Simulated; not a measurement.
**P₂W, single run**

input.yaml:

```yaml
crystal:
  lattice:
    - [0.0, 3.147762, 0.0]
    - [4.22285, -1.573881, 0.0]
    - [-0.5849, 1.573881, -6.465024]
  atoms:
    - { symbol: P, position: [0.138, 0.2519, 0.9759] }
    - { symbol: P, position: [0.862, 0.7481, 0.0241] }
    - { symbol: P, position: [0.5988, 0.8008, 0.6032] }
    - { symbol: P, position: [0.4012, 0.1992, 0.3968] }
    - { symbol: W, position: [0.8418, 0.3901, 0.7065] }
    - { symbol: W, position: [0.1582, 0.6099, 0.2935] }
  symmetry: { tolerance: 0.0003 }
kpoints:
  mp_grid: { grid: [6, 6, 6], shift: [0, 0, 0] }
magnetization:
  spin_polarized: false
scf:
  occupations: { method: cold, width: 0.05 }
  convergence: { dr2_threshold: 1.0e-06 }
hamiltonian:
  pseudopotentials: { kind: paw }
  xc: pbe
basis:
  ecutwfc: 420
output:
  forces: true
  stress: true
  eigenvalues: true
```

Run with:

```bash
dft run input.yaml --threads 1 --pin off --max-ram 2560MiB --backend cpu --events-out ev --progress --plain --runs-dir out
```

Origin of the cell: a database entry, scaled a little.

Output (shortened):

```
Warning: scf.convergence.dr2_threshold = 1e-6 eV is looser than this run's default, which is 1e-7 eV or tighter. The error in the forces grows as the threshold's square root, so leave the key […]
Warning: output.stress: scf.convergence.dr2_threshold = 1e-6 eV is looser than the 6e-10 eV advised for a printed stress (1e-10 eV for each atom of the cell: 6). What an SCF threshold leaves […]
Pseudopotentials: kind: paw
Pseudopotential: P, paw, valence charge 5, recommended cutoff 420 eV (normal), P.paw
Pseudopotential: W, paw, valence charge 14, recommended cutoff 420 eV (normal), W.paw
Functional definition: PBE
  exchange = pbe_x(kappa = kappa, mu = beta*pi^2/3)
  correlation = pbe_c(beta = beta)
Crystal: 6 atoms, lattice volume = 85.937 Å³
Basis set: ecut = 420 eV, 1703 PW (Γ), exchange–correlation on 48×64×90 points (8 copies of the dense FFT grid, shifted against one another)
Bands: 30, of which v1, the nominal top of the filled ones, is band 24 counted from 1 (23 counted from 0)
Symmetry: 4 space group operations
[… 6 lines left out …]
Initial density: superposition of atomic densities (neutral atoms: chi_scale 0, normalization atom), corrected by the library's trained network
Functional: x = pbe(κ = 0.804, μ = 0.219515), c = pbe(β = 0.066725)
SCF iter   1: F=—  HF=-23794.623240 eV  Δρ=7.57e-3  dr2=3.96e-2  defer=2
SCF iter   2: F=—  HF=-23794.620065 eV  S|Δr|=    0.00e0  Δρ=3.99e-3  dr2=9.13e-3  defer=12
SCF iter   3: F=—  HF=-23794.620277 eV  S|Δr|=    0.00e0  Δρ=4.87e-4  dr2=1.17e-4  defer=3
SCF iter   4: F=—  HF=-23794.620306 eV  S|Δr|=    0.00e0  Δρ=7.07e-5  dr2=4.70e-6  defer=3
SCF iter   5: F=-23794.620307 eV  HF=-23794.620307 eV  S|Δr|=    0.00e0  Δρ=1.96e-5  dr2=3.04e-7
SCF 1 converged in 5 iterations: F = -23794.620307 eV  dr2 = 3.04e-7
SCF converged after 5 iterations
Stability not checked: this state was not tested for a lower state beside it, because cold or Methfessel-Paxton smearing, or corrected tetrahedra, fill the levels in a way that the test cannot read (fill_not_monotonic; […]
Free energy (F): -23794.620307 eV
Harris-Foulkes:  -23794.620307 eV  (|F-HF|=7.47e-8)
Internal energy: -23794.620958 eV  (E = F + TS)
E sigma→0 (E₀):  -23794.620524 eV
Entropy (-TS):   0.000651 eV (0.108 meV/atom)
Fermi energy:    16.102575 eV
--- Per-component energies (eV) ---
  E_band       = -176.273690
  E_kinetic    = 1201.598315
  E_local      = -2109.429469  (includes V_loc(G=0)·N_el)
  E_nonlocal   = 134.621963
  E_hartree    = 805.178222
  E_xc         = -788.168471
  E_vxc        = -731.997193  (∫ρ·V_xc dr)
  E_paw        = -19403.110236  (= ΣΔE_a)
  E_vpaw       = -281.434769  (= ΣTr[D̂ρ^β])
  E_aug_tail   = -0.000104  (compensation charges beyond the density's cutoff)
  E_ewald      = -3635.311179
  E_smearing   = 0.000651  (= −TS)
  Σ components = -23794.620307   (vs F -23794.620307, Δ=0.00e0)
--- Forces (eV/Å), atoms counted from 1 ---
  atom   1  P     -0.087414     0.000000    -0.046415
  atom   2  P      0.087414     0.000000     0.046415
  atom   3  P      0.250113     0.000000     0.130629
  atom   4  P     -0.250113     0.000000    -0.130629
  atom   5  W     -0.116020     0.000000     0.040228
  atom   6  W      0.116020     0.000000    -0.040228
  max |Σ_I F_I| component: 0.00e0 eV/Å
--- Stress (GPa, compression-positive) ---
        7.288562       0.000000       0.448835
        0.000000       7.092870       0.000000
        0.448835       0.000000       8.567067
  P = ⅓ Tr σ = 7.6495 GPa (76.495 kbar)
```

Caveats: no moments, though an odd count or open d shells may carry them; no spin-orbit coupling, though heavy elements are present; the SCF threshold is loose for forces; the SCF threshold is looser than advised for a stress; the k mesh is coarse if the cell is a metal.

The run took 8.6 s on 1 thread of Arm Neoverse V1 (shared host), peak memory 0.41 GiB, from the program's own first density.
